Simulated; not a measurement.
## YGe2Ru2, a database entry at a rescaled volume

```xyz
5
Lattice="0.0000 4.2130 0.0000 4.2130 0.0000 0.0000 2.1065 2.1065 -4.9045" Properties=species:S:1:pos:R:3 pbc="T T T"
Y     0.0000    0.0000    0.0000
Ru    2.1065    4.2130   -2.4523
Ru    4.2130    2.1065   -2.4523
Ge    2.1065    2.1065   -1.2654
Ge    4.2130    4.2130   -3.6392
```

Method: PBE, spin-orbit coupling; PAW, plane waves to 420 eV, 6×6×6 Γ-centred mesh, fermi-dirac occupations (width 0.1 eV), atoms fixed.

The state carries no moments; the state need not be the lowest.

- Charges: Bader charges in e: Y +1.69, Ge -0.19, Ru -0.65. In the mean Y gives up most and Ru takes most.
- Electronic structure: It is a metal, with about 2.5 states/eV a cell as the mean within 0.25 eV of the Fermi level, mostly Ru d (56 %), Y d (23 %) and Ge p (13 %).
- Formation energy: -0.63 eV an atom against the elements' usual phases (free molecules for gases, crystals otherwise, with no correction for O₂ or N₂), so it is bound against them; other compounds may still compete. Relaxing would lower it.
- Forces: The largest is on Ge4 (and as large on other atoms): 0.14 eV/Å, components (0.00, 0.00, 0.14). It makes 119° with the line to a nearest neighbour, Ru2 at 2.42 Å.

Origin: a database entry at a rescaled volume. Caveats: started without moments under time reversal, so no moment could form.

Cost: the run behind this (5 atoms in its input) took 1.8 min of wall time on 2 threads (processor not recorded). The program was a development build.
